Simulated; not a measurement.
# TiGa2O5: O-17 NMR of the central transition

Cell: a Materials Project structure (computed, not necessarily an observed phase), taken as it stands.

Space group Cmcm (No. 63); a = 3.6610, b = 9.9349, c = 10.0888 Å.

| site | Wyckoff | site symmetry | x | y | z |
| --- | --- | --- | --- | --- | --- |
| Ti | 4c | m2m | 0.5000 | 0.6792 | 0.2500 |
| Ga | 8f | m.. | 0.5000 | 0.6368 | 0.9409 |
| O7 | 8f | m.. | 0.5000 | 0.5470 | 0.3807 |
| O9 | 8f | m.. | 0.5000 | 0.1924 | 0.5754 |
| O11 | 4c | m2m | 0.5000 | 0.7487 | 0.7500 |

One atom of each set is listed; the run and its k-mesh use a cell of 16 atoms with edges of 5.29, 5.29, 10.09 Å.

Computed with an electronic-structure code: DFT, r2SCAN, plane waves and PAW, scalar-relativistic, 500 eV cutoff, Γ-centred 7×7×3 k-points, Fermi–Dirac smearing 0.02 eV.

O-17 has I = 5/2 and Q = -25.58 mb (Pyykkö 2018); at 11.7 T its Larmor frequency is ν₀ = 67.6 MHz. Only the quadrupole interaction is simulated: positions count from each site's isotropic chemical shift, and J coupling is left out, as are shift anisotropy and dipolar coupling, which fast spinning averages.

Question: Simulate the second-order pattern (fast magic-angle spinning, Gaussian broadening 0.1 kHz) of site O9 (3 Ga at 1.92–2.17 Å, 1 Ti at 2.17 Å).

Answer: The calculation gives C_Q = -3.50 MHz and η = 0.24, so ν_Q = 0.525 MHz and the centre of gravity lies at -16.4 ppm (-1.11 kHz).

```
offset (kHz)  height
      -2.874       0
      -2.802       1
      -2.730       5
      -2.658       7
      -2.586       8
      -2.514       8
      -2.441       8
      -2.369       8
      -2.297       8
      -2.225       9
      -2.153       9
      -2.081       9
      -2.009      10
      -1.936      18
      -1.864      37
      -1.792      47
      -1.720      56
      -1.648      74
      -1.576      94
      -1.503      81
      -1.431      68
      -1.359      62
      -1.287      59
      -1.215      57
      -1.143      57
      -1.070      57
      -0.998      58
      -0.926      60
      -0.854      63
      -0.782      69
      -0.710      79
      -0.637      98
      -0.565     100
      -0.493      80
      -0.421      69
      -0.349      62
      -0.277      50
      -0.204      19
      -0.132       1
      -0.060       0
```

At this cell the r2SCAN pressure is -7 GPa, so with r2SCAN the cell would shrink if it were relaxed. The entry's cell may itself be off.

The run took 70 s of wall time (70 s of CPU time) and 1.3 GiB at its peak, on 1 thread of Intel Xeon Platinum 8375C CPU @ 2.90GHz (Ice Lake) (x86_64; 48 cores open to the job, memory cap 2.5 GiB, no GPU), a shared host with a load of 0.5 a core.
